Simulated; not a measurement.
## Relaxing Bi2Te2S

Computed with DFT PBE, scalar-relativistic, plane waves, PAW. Cutoff 420 eV, Γ-centred k mesh, Gaussian smearing, no spin polarisation in the final step.

The start is a database structure of Bi2Te2S, space group R-3m (No. 166).

```yaml
crystal:
  lattice:
    - [2.15853, 1.24623, 10.00419]
    - [-2.15853, 1.24623, 10.00419]
    - [0.00000, -2.49245, 10.00419]
  atoms:
    - { symbol: Bi, position: [0.60800, 0.60800, 0.60800] }
    - { symbol: Bi, position: [0.39200, 0.39200, 0.39200] }
    - { symbol: Te, position: [0.21200, 0.21200, 0.21200] }
    - { symbol: Te, position: [0.78800, 0.78800, 0.78800] }
    - { symbol: S, position: [0.00000, 0.00000, 0.00000] }
```

Steps on the 6×6×6 mesh (5 atoms). 6 of 6 steps are shown, and the free energy counts from the last. Trial steps that were taken back and renewals of the plane-wave basis can be among the rows.

```
step  ΔF (meV/atom) V (Å³/atom) P (GPa) largest force component (eV/Å)
   1           20.6        32.29    -1.33                           0.682
   2           16.8        31.48     1.93                           0.584
   3            3.9        32.43     0.10                           0.111
   4            1.2        32.87     0.00                           0.060
   5            0.2        33.48     0.12                           0.034
   6            0.0        33.48     0.12                           0.034
```

A final relaxation ran on a 12×12×12 mesh. The relaxed crystal, R-3m (No. 166):

```cif
data_structure
_symmetry_space_group_name_H-M 'R-3m:H'
_symmetry_Int_Tables_number 166
_cell_length_a 4.2970
_cell_length_b 4.2970
_cell_length_c 31.8638
_cell_angle_alpha 90.000
_cell_angle_beta 90.000
_cell_angle_gamma 120.000
_cell_volume 509.50
loop_
_atom_site_label
_atom_site_type_symbol
_atom_site_symmetry_multiplicity
_atom_site_Wyckoff_symbol
_atom_site_fract_x
_atom_site_fract_y
_atom_site_fract_z
_atom_site_occupancy
Bi1 Bi 6 c 0.66667 0.33333 0.94511 1
Te1 Te 6 c 0.33333 0.66667 0.88906 1
S1 S 3 a 0.00000 0.00000 0.00000 1
```

For Bi2Te2S, the volume per atom is 34.0 Å³. The density is 6.9 g/cm³. The energy over the elements is -0.294 eV/atom. The gap on the 12×12×12 mesh is 0.62 eV.

Energies over the elements count from the elements' standard structures at the same level, with no empirical corrections.

The final run used a 12×12×12 mesh on its 5-atom cell and 0.02 eV smearing. No dispersion correction is applied, so the spacing between layers, chains or molecules is poorly fixed, and with it the volume and density. Spin–orbit coupling is left out.

Symmetry constrained the relaxation, so the result can be a saddle point.

Cost: 3 runs of about 7 core-minutes in all, on Arm Neoverse V2 (shared hosts).